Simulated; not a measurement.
## Ba$_{2}$NCl (R-3m), two-dimensional strain map

Computed with DFT PBEsol, scalar-relativistic, plane waves, PAW. Settings: plane waves to 420 eV, k-mesh 9×9×9 (Γ-centred), Gaussian smearing 0.05 eV. Spin–orbit coupling is left out, which matters for the heavy elements here. No spin polarisation. Energies are free energies at this smearing, counted from the undisturbed cell; pressure is positive in compression.

The starting cell (as given, not relaxed at this level; it stands at -2.4 GPa, and it needn't be the usual structure):

```yaml
crystal:
  lattice:
    - [2.06613, 1.19288, 7.64794]
    - [-2.06613, 1.19288, 7.64794]
    - [0.00000, -2.38576, 7.64794]
  atoms:
    - { symbol: Ba, position: [0.23146, 0.23146, 0.23146] }
    - { symbol: Ba, position: [0.76854, 0.76854, 0.76854] }
    - { symbol: N, position: [0.50000, 0.50000, 0.50000] }
    - { symbol: Cl, position: [0.00000, 0.00000, 0.00000] }
```

The cell is strained by p along both x and y and by q along z, fractional coordinates fixed. Points are written (p, q).

Energy above the undisturbed cell in meV/atom (a dash: not computed):

| p \ q | -0.050 | -0.025 | 0.000 | 0.050 |
| --- | --- | --- | --- | --- |
| -0.050 | 31.6 | 9.9 | 0.3 | 15.2 |
| 0.000 | -3.8 | – | 0.0 | 38.9 |
| 0.050 | 50.9 | – | 76.8 | 129.8 |

Pressure in GPa:

```csv
p \ q,-0.050,-0.025,0.000,0.050
-0.050,6.1,4.0,2.2,-0.9
0.000,0.0,–,-2.4,-4.3
0.050,-3.9,–,-5.2,-6.3
```

Gap on the k-mesh in eV:

```
 p \ q  -0.050  -0.025  0.000  0.050
-0.050    0.64    0.80   0.93   1.14
 0.000    0.86       –   1.08   1.24
 0.050    1.00       –   1.17   1.18
```

Cost: 9 of the runs behind this (PBEsol single point; inputs of 4 atoms) took 11 to 14 s of wall time each (median 13 s), on one thread (processor not recorded). The program was a development build.
